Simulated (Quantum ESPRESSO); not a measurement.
TbO2:

```xyz
3
Lattice="0.0000 2.6100 2.6100 2.6100 0.0000 2.6100 2.6100 2.6100 0.0000" Properties=species:S:1:pos:R:3 pbc="T T T"
Tb    0.0000    0.0000    0.0000
O     3.9150    3.9150    3.9150
O     1.3050    1.3050    1.3050
```

Base run:

```yaml
Program: Quantum ESPRESSO 7.5
Functional: PBE
Potentials_or_basis: SSSP 1.3 efficiency PBE
Cutoff: 748 eV
Density_cutoff: 5987 eV
k_mesh: 9 × 9 × 9
Occupations: fermi-dirac, width 0.05 eV
Spin: collinear spin, ferromagnetic start
Starting_moments: "[6.0, 0.0, 0.0] μB"
Hubbard_terms: Tb f U = 3 eV
```

Its results: band gap on the k mesh 0.09 eV, indirect (least direct gap 0.47 eV); pressure 13.4 GPa; net moment 6.99 μB per cell; site moments Tb +6.35; O +0.27 μB.

Problem. The run is repeated on the same cell with these changes: hubbard terms from Tb f U = 3 eV to Tb f U = 1 eV. What comes out?

Solution. Band gap on the k mesh 0.34 eV, indirect (least direct gap 0.43 eV); pressure 13.3 GPa; net moment 7.00 μB per cell; site moments Tb +6.28; O +0.31 μB.

Caveats: the magnetic or orbital state may not be the lowest; spin-orbit coupling is left out, which moves the levels of the heavy elements; an odd mesh through Γ misses points on the zone boundary, where band edges often lie.

Time and hardware: of two timed runs behind this (PBE+U single point; inputs of 3 atoms), the shorter took 3.4 min of wall time and the longer 3.9 min, on one thread of Arm Neoverse V1. Launch command: `OMP_NUM_THREADS=1 pw.x -in pw.in > pw.out`. The hosts were shared with other jobs, which can slow a run.
